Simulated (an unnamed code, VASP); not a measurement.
**One calculation of CdO2, two programs**

```
Cd O
1.0
     5.38930    0.00000    0.00000
     0.00000    5.38930    0.00000
     0.00000    0.00000    5.38930
Cd O
4 8
Direct
  0.50000 0.00000 0.00000
  0.00000 0.00000 0.50000
  0.00000 0.50000 0.00000
  0.50000 0.50000 0.50000
  0.08019 0.41981 0.58019
  0.41981 0.58019 0.08019
  0.58019 0.08019 0.41981
  0.91981 0.91981 0.91981
  0.08019 0.08019 0.08019
  0.41981 0.91981 0.58019
  0.58019 0.41981 0.91981
  0.91981 0.58019 0.41981
```

Alike in both runs: functional PBE; k mesh 6 × 6 × 6; occupations gaussian, width 0.02 eV; no spin polarisation.

The unnamed code relaxed the structure, and its values are those at the end. VASP's run is a single point on that final structure, the one shown.

|  | VASP | unnamed code |
| --- | --- | --- |
| version | VASP 6.6.1 | unnamed code |
| potentials or method | VASP PAW PBE potentials, release 64 (Cd, O) | scalar-relativistic, plane waves, PAW |
| plane-wave cutoff (eV) | 520 | 420 |
| valence electrons in the cell | 96 | 128 |

The unnamed code gave:

- gap on the k mesh at the Fermi level (eV): 1.28
- least direct gap on the mesh (eV): 1.30
- pressure (GPa): 0.0
- rms of the force components (eV/Å): 0.000

**Question.** Which values does VASP return?

**Answer.** gap on the k mesh at the Fermi level (eV): 1.27; least direct gap on the mesh (eV): 1.30; pressure (GPa): 1.0; rms of the force components (eV/Å): 0.057.

The functional is the same, so the differences come from potentials, cutoffs and numerics. The two sets of potentials don't hold the same shells in valence.

A k mesh can miss the band edges. A hybrid or GW would open this gap; PBE tends to underestimate it.

Run times:

|  | unnamed code | VASP |
| --- | --- | --- |
| wall time | 6.5 min | not given |
| run on | 1 thread | 1 core |
| processor | not recorded | Intel Xeon Platinum 8559C (Emerald Rapids) |
| launch command | `dft run input.yaml --threads 1 --pin off --max-ram 2560MiB --backend cpu --events-out ev --progress --plain --runs-dir out` | `mpirun -np 1 vasp_std > vasp.out` |

Each time is that of a single run on a host shared with other jobs, which can slow it. The unnamed code's time covers its whole relaxation, of 7 steps. The unnamed code was a development build. These times show the scale of the cost.
